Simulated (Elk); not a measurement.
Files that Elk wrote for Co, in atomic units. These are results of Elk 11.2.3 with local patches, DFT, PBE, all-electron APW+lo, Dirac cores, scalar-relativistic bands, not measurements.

```
CELL_PARAMETERS angstrom
2.48736 0.00000 0.00000
-1.24368 2.15412 0.00000
0.00000 0.00000 4.06329
ATOMIC_POSITIONS crystal
Co 0.66667 0.33333 0.25986
Co 0.33333 0.66667 0.74014
```

The cell is the one relaxed in the Materials Project (mp-1271142), not relaxed further here; entries there can be hypothetical.

The runs use a Γ-centred 13×13×7 k mesh, Fermi–Dirac smearing of 0.0816 eV, R·Kmax = 8 on the mean sphere radius, lmax = 10, spin-polarised from start moments Co1 up, Co2 up, ending with a cell moment of 3.22 μB; no run of a second program bears this one out, and levels, gaps and moments can depend on Elk's basis and start.

LSJ.OUT

```
Expectation values are computed only over the muffin-tin
Species : 1 (Co)
 atom : 1
  L :   0.2554271377E-17 -0.2347831091E-17  0.2232744968E-15
  S :    0.000000000       0.000000000      0.8401258610    
  J :   0.2554271377E-17 -0.2347831091E-17  0.8401258610    
 atom : 2
  L :   0.2554271377E-17 -0.2347831091E-17  0.2232473917E-15
  S :    0.000000000       0.000000000      0.8401258610    
  J :   0.2554271377E-17 -0.2347831091E-17  0.8401258610
```

EFG.OUT

```
(electric field gradient tensor is in Cartesian coordinates)
Species :    1 (Co), atom :    1
 EFG tensor :
 -0.3362511807E-02 -0.7824087203E-13 -0.2274738561E-13
 -0.7824087203E-13 -0.3362511807E-02  0.1387907718E-13
 -0.2274738561E-13  0.1387907718E-13  0.6725023614E-02
 trace :   0.2775557562E-16
 eigenvalues :
 -0.3362511807E-02 -0.3362511807E-02  0.6725023614E-02
Species :    1 (Co), atom :    2
 EFG tensor :
 -0.3362511807E-02 -0.5629041574E-13 -0.2248905151E-13
 -0.5629041574E-13 -0.3362511807E-02  0.1373642049E-13
 -0.2248905151E-13  0.1373642049E-13  0.6725023614E-02
 trace :  -0.3209238431E-16
 eigenvalues :
 -0.3362511807E-02 -0.3362511807E-02  0.6725023614E-02
```

EVALCORE.OUT

```
Species :    1 (Co), atom :    1
 n =  1, l =  0, k =  1 :   -278.3589645    
 n =  2, l =  0, k =  1 :   -32.40549223    
 n =  2, l =  1, k =  1 :   -28.02849813    
 n =  2, l =  1, k =  2 :   -27.48370785    
 n =  3, l =  0, k =  1 :   -3.136717155    
Species :    1 (Co), atom :    2
 n =  1, l =  0, k =  1 :   -278.3589645    
 n =  2, l =  0, k =  1 :   -32.40549223    
 n =  2, l =  1, k =  1 :   -28.02849813    
 n =  2, l =  1, k =  2 :   -27.48370785    
 n =  3, l =  0, k =  1 :   -3.136717155
```

(1) Convert the first atom's largest eigenvalue in EFG.OUT to Vzz in SI units.

(2) The reference level, the Fermi level, lies at 0.35465 Ha. How far below it, in eV, is the 2p3/2 level of the first atom?

Results:

(1) Elk prints second derivatives of an electron's potential energy, so Vzz = −(0.0067) × 9.7174×10²¹ V/m² = -0.07×10²¹ V/m².

(2) 757.52 eV.

Run time: the Elk run behind this (2 atoms in its input) needed 7.9 min on one thread (processor not recorded). Command: `OMP_NUM_THREADS=1 elk`.
